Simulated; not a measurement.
Input and command of a calculation (plane waves; scalar-relativistic PAW potentials unless the input names others):

```yaml
crystal:
  lattice:
    - [3.1121866778, 0.0, 0.0]
    - [-1.5560933389, 2.6952327242, 0.0]
    - [0.0, 0.0, 13.5017504196]
  atoms:
    - { symbol: Ti, position: [0.3333333333, 0.6666666667, 0.0822245275] }
    - { symbol: Ti, position: [0.3333333333, 0.6666666667, 0.4177754725] }
    - { symbol: Ti, position: [0.6666666667, 0.3333333333, 0.5822245275] }
    - { symbol: Ti, position: [0.6666666667, 0.3333333333, 0.9177754725] }
    - { symbol: Sn, position: [0.3333333333, 0.6666666667, 0.75] }
    - { symbol: Sn, position: [0.6666666667, 0.3333333333, 0.25] }
    - { symbol: C, position: [0.0, 0.0, 0.0] }
    - { symbol: C, position: [0.0, 0.0, 0.5] }
basis:
  ecutwfc: "20 eV"
kpoints:
  mp_grid: { grid: [12, 12, 4] }
hamiltonian:
  xc: pbe
scf:
  occupations: { method: gaussian, width: 0.1 }
  max_iter: 80
output:
  forces: true
  eigenvalues: true
  stress: true
```

```bash
dft run input.yaml --threads 2 --pin off --max-ram 5120MiB --backend cpu --events-out ev --progress --plain --runs-dir out
```

Problem. What is wrong with this input?

Solution. The program refuses it, because of a cutoff far too low (basis.ecutwfc: 420 → "20 eV"). With the sound run's settings it is accepted.

Abridged log:
```
Error: inconsistent input (basis.ecutwfc, kpoints): the smallest per-k basis holds n_pw = 9 plane waves (k-point 0, counted from 0 among those solved) but the deck needs at least 43 band(s) per channel, and no run solves more bands than the smallest per-k basis has plane waves; raise basis.ecutwfc until the smallest per-k basis, which caps the automatic band count, holds at least 43 plane waves
```